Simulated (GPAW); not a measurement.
Crystal: Sb.

```
Sb
1.0
     3.16000    0.00000    0.00000
     0.00000    3.16000    0.00000
     0.00000    0.00000    3.16000
Sb
1
Direct
  0.00000 0.00000 0.00000
```

This isn't the form of Sb at room conditions, which is rhombohedral.

| Property | Result |
| --- | --- |
| Program | GPAW 26.7.0 |
| Task | relaxation of cell and atoms |
| Functional | PBEsol |
| Dispersion | D3(BJ) |
| Potentials or basis | PAW data sets generated in the run's folder for this functional |
| Cutoff | 600 eV |
| Basis | pw |
| k mesh | 8 × 8 × 8 |
| Occupations | fermi-dirac, width 0.05 eV |
| Spin | no spin polarisation |

At the start: pressure -7.1 GPa; volume 31.55 Å³/atom.

Task: How do energy, volume and symmetry change on relaxing?

Result: Over 4 steps the energy falls by 98.4 meV/atom and the volume is 27.60 Å³/atom (-12.5 %); space group Pm-3m (No. 221, to 0.05 Å).

The path:
```tsv
step	energy change (eV)	largest force (eV/Å)	pressure (GPa)	volume (Å³)
1	0.0000	0.0000	-7.10	31.55
2	-0.0671	0.0000	-4.50	29.72
3	-0.0970	0.0000	0.99	27.19
4	-0.0984	0.0000	-0.06	27.60
```

Final structure:
```xyz
1
Lattice="3.0221 0.0000 0.0000 0.0000 3.0221 0.0000 0.0000 0.0000 3.0221" Properties=species:S:1:pos:R:3 pbc="T T T"
Sb    0.0000    0.0000    0.0000
```

Caveat: the real-space grid changes only in steps as the cell moves; pairwise dispersion overbinds metals, which lowers pressure and volume.

Cost: the PBEsol+D3(BJ) cell relaxation behind this needed 19 s of wall time on one thread of AMD EPYC 9R45 (Zen 5). The host was shared with other jobs, which can slow a run.
